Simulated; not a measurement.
Na2H2Pd under changes of volume

One of the cells (13.990 Å³/atom); the others are scaled copies at fixed shape and fractional positions:

```
CELL_PARAMETERS angstrom
-1.76289 1.76289 5.62685
1.76289 -1.76289 5.62685
1.76289 1.76289 -5.62685
ATOMIC_POSITIONS crystal
Pd 0.00000 0.00000 0.00000
Na 0.35965 0.35965 0.00000
Na 0.64035 0.64035 0.00000
H 0.14986 0.14986 0.00000
H 0.85014 0.85014 0.00000
```

The cell comes from a database or a generator and needn't be the stable form of this composition.

```yaml
Program: an electronic-structure code
Functional: PBE
Potentials_or_basis: built-in PAW
Cutoff: "420 eV (not typed: the program's choice for these potentials)"
k_mesh: 11 × 11 × 11
Occupations: fermi-dirac, width 0.05 eV
Spin: no spin polarisation
```

```tsv
volume (Å³/atom)	energy over the lowest point (meV/atom)	pressure (GPa)	largest force (eV/Å)
13.150	?	?	?
13.430	11.20	3.6	0.254
13.710	5.87	2.5	0.144
13.990	2.35	1.5	0.050
14.269	0.44	0.7	0.054
14.549	0.00	-0.1	0.142
14.829	0.88	-0.9	0.225
```

Task: What does the run at 13.150 Å³/atom give?

Result: Energy over the lowest point 18.52 meV/atom; pressure 4.8 GPa; largest force 0.373 eV/Å.

Worked out: A Birch-Murnaghan fit of order 3 (a polynomial in V^(-2/3)) to the other rows has its minimum at 14.50 Å³/atom with B0 = V·E''(V) = 40 GPa and B' = 4.2 at fixed shape and positions, which overstates the stiffness. It gives 18.52 meV/atom at 13.150 Å³/atom, against the run's 18.52, and -dE/dV = 4.8 GPa, against 4.8.

Energies are extrapolated to zero smearing.

Run times: 7 timed runs behind this (PBE single point; inputs of 5 atoms) took 4.5 to 7.6 s of wall time each (median 4.8 s), on 2 threads of Arm Neoverse V2. Launch command: `dft run input.yaml --threads 2 --pin off --max-ram 5120MiB --backend cpu --events-out ev --progress --plain --runs-dir out`. The hosts were shared, and the program was a development build.
